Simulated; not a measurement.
# Polymorphs and borrowed structures of LaAlH6

LaAlH6 was placed in 6 structures, taken from a database of computed structures, borrowed from other compounds or built from prototypes, and relaxed with PBEsol and then r2SCAN+rVV10, symmetry kept. Energies are static, from a final single point; gaps are the least over its mesh and special points. Computed values for non-magnetic cells; some structures come from databases, others from prototypes and may be hypothetical.

```
                       start  ends in  volume (Å³/atom)  energy, r2SCAN+rVV10 (meV/atom)  gap, r2SCAN+rVV10 (eV)    shaken (PBEsol)
      TaNbAl6 type (No. 123)   P4/mmm              7.82                              375                   metal      falls 216 meV
      TiAlNi6 type (No. 123)   P4/mmm              8.52                              590                   metal      falls 422 meV
       MgTiF6 type (No. 148)     R-3m              9.38                              104                    0.84  returns (8 atoms)
       MgZrF6 type (No. 225)    Fm-3m             15.81                              312                    2.26      falls 331 meV
database cell R-3m (8 atoms)     R-3m              9.57                                1                    2.95        falls 4 meV
        KCrF6 type (No. 148)      R-3              9.46                                0                    3.11  returns (8 atoms)
```
Energies count from the lowest cell; the last column tells what a randomly displaced small cell does when relaxed without symmetry, which tests only the distortions that fit it.

The two lowest cells, from KCrF6 type (No. 148) and database cell R-3m (8 atoms), differ by 1 meV an atom, too little for a functional to decide. With PBEsol some shaken cells land within 15 meV an atom of the lowest symmetric one. Other structures, not tried here, could lie lower.

The cells shaken are PBEsol's, whose volumes can differ from those tabled by ten per cent. The falls are PBEsol's, in meV an atom on the shaken cell's own mesh; a cell that falls isn't a minimum, and its place in the table may change once it distorts.

The cells in order of energy (the first three):
- KCrF6 type (No. 148): R-3, 9.46 Å³ an atom. Around La lie 12 H at 2.43–2.44 Å; around Al lie 6 H at 1.72 Å; around H lie 1 Al at 1.72 Å and 2 La at 2.43–2.44 Å.
- database cell R-3m (8 atoms): R-3m, 9.57 Å³ an atom. La is surrounded by 12 H at 2.42–2.44 Å; Al is surrounded by 6 H at 1.72 Å; H is surrounded by 1 Al at 1.72 Å and 2 La at 2.42–2.44 Å.
- MgTiF6 type (No. 148): R-3m, 9.38 Å³ an atom. Around La lie 12 H at 2.52 Å; around Al lie 6 H at 1.70 Å; around H lie 1 Al at 1.70 Å and 2 La at 2.52 Å.

The lowest symmetric cell:
```xyz
8
Lattice="3.2314 1.8657 2.0924 -3.2314 1.8657 2.0924 0.0000 -3.7313 2.0924" Properties=species:S:1:pos:R:3 pbc="T T T"
La    0.0000    0.0000    0.0000
Al    0.0000    0.0000    3.1386
H     1.0232    0.8475    2.0421
H     0.2223   -1.3099    2.0421
H     1.2456   -0.4624    4.2352
H    -0.2223    1.3099    4.2352
H    -1.0232   -0.8475    4.2352
H    -1.2456    0.4624    2.0421
```

Spin-orbit coupling is left out.

Wall times with 8 atoms in the input: r2SCAN+rVV10 single point (6 runs), 5.5 to 15 s each; PBEsol relaxation (12 runs), 5.9 s to 3.3 min each; r2SCAN+rVV10 relaxation (6 runs), 17 to 53 s each. They ran on 4 threads of Arm Neoverse V1 or Intel Xeon at 2.5 GHz (Skylake/Cascade Lake). Launch command: `dft run input.yaml --threads 4 --pin off --max-ram 4608MiB --backend cpu --events-out ev --progress --plain --runs-dir out`. This isn't a like-for-like benchmark. The hosts were shared, so the times are rough. The program was a development build.
